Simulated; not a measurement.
NaHg2, one cell by several methods

```xyz
3
Lattice="4.9610 0.0000 0.0000 -2.4805 4.2964 0.0000 0.0000 0.0000 3.1867" Properties=species:S:1:pos:R:3 pbc="T T T"
Na    0.0000    0.0000    0.0000
Hg    0.0000    2.8643    1.5934
Hg    2.4805    1.4321    1.5934
```

Atoms are numbered in the order listed.

The cell is COD entry 2310236, as deposited and not checked against the literature; nothing was relaxed. The listed cell was then made from it by scaling, straining or moving an atom.

Spin–orbit coupling is left out, though it moves levels of the heavy atoms by tenths of an eV or more.

All numbers are computed: DFT, PBEsol, PAW with the program's default frozen-core files, scalar-relativistic; DFT, PBEsol, all-electron PAW with datasets made for the crystal, scalar-relativistic; DFT, PBEsol, all-electron LAPW, scalar-relativistic.

For PAW: a Γ-centred 8×8×10 k mesh, Fermi–Dirac smearing of 0.05 eV, cutoff 420 eV, no spin polarisation; the PAW files were made with PBE, and the program remakes their frozen cores for this functional. The crystal-made all-electron datasets (AE datasets) take a cutoff of 260 eV at this cell. LAPW targets a basis error of 1 meV/atom. The runs share mesh, smearing and spin set-up. Plane-wave (PAW) pressures include the program's estimate of the Pulay term.

Stress and pressure are positive in compression.

The change that made this cell: volume scaled by 0.96.

No spin–orbit coupling: at heavy atoms the gradients can be off by tens of per cent for that reason.

In a metal, gradients converge slowly with the k mesh: the values move by tens of per cent from one mesh to another, at times in sign, so only the comparison on one mesh counts.

| quantity | PAW | AE datasets | LAPW |
| --- | --- | --- | --- |
| pressure (GPa) | 1.27 | 1.26 | 1.26 |
| stress xx (GPa) | 1.49 | 1.49 | 1.49 |
| stress zz (GPa) | 0.81 | 0.80 | 0.80 |
| largest principal field gradient Vzz at Na1 (10²¹ V/m²) | 0.51 | 0.52 | – |
| largest principal field gradient Vzz at Hg2 (10²¹ V/m²) | ? | ? | – |

**Question.** Give the missing entry: row "largest principal field gradient Vzz at Hg2 (10²¹ V/m²)", column "PAW".

**Answer.** 13.85.

**Question.** Give the missing entry: row "largest principal field gradient Vzz at Hg2 (10²¹ V/m²)", column "AE datasets".

**Answer.** 13.75.

Run times: 3 timed runs behind this (inputs of 3 atoms) needed 7.8 to 67 s of wall time each, on one thread of Arm Neoverse V1. Launch command: `dft run input.yaml --threads 1 --pin off --max-ram 4096MiB --backend cpu --events-out ev --progress --plain --runs-dir out`. The hosts were shared with other jobs. The program was a development build.
